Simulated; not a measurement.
Wanted: the native input for a run.

```yaml
Task: single point
Functional: PBE
Potentials_or_basis: built-in PAW
Cutoff: "420 eV (not typed: the program's choice for these potentials)"
k_mesh: 8 × 8 × 8
Occupations: gaussian, width 0.015 eV
Spin: no spin polarisation
```

Crystal: YSb.

```
Sb Y
1.0
     0.00000    3.09500    3.09500
     3.09500    0.00000    3.09500
     3.09500    3.09500    0.00000
Sb Y
1 1
Direct
  0.00000 0.00000 0.00000
  0.50000 0.50000 0.50000
```

These files were run (other wordings do the same):

input.yaml

```yaml
crystal:
  lattice:
    - [0.0, 3.095, 3.095]
    - [3.095, 0.0, 3.095]
    - [3.095, 3.095, 0.0]
  atoms:
    - { symbol: Sb, position: [0.0, 0.0, 0.0] }
    - { symbol: "Y", position: [0.5, 0.5, 0.5] }
hamiltonian:
  xc: pbe
  pseudopotentials: { kind: paw }
kpoints:
  mp_grid: { grid: [8, 8, 8] }
scf:
  occupations: { method: gaussian, width: 0.015 }
output:
  forces: true
  stress: true
  eigenvalues: true
  write_density: true
  write_potential: true
  elf: true
  volumetric_format: npy
```

Potentials or basis: built-in PAW.

Command:

```bash
$ dft run input.yaml --threads 2 --pin off --max-ram 5632MiB --backend cpu --events-out ev --progress --plain --runs-dir out
```

Results of the run:

```json
{
 "Pressure": "0.4 GPa",
 "Band gap on the k mesh": "none (metal or under the smearing width)"
}
```

Run time: 0.46 s on 2 threads of AMD EPYC 9R45 96-Core Processor (Zen 5) (shared host), peak memory 0.39 GiB.
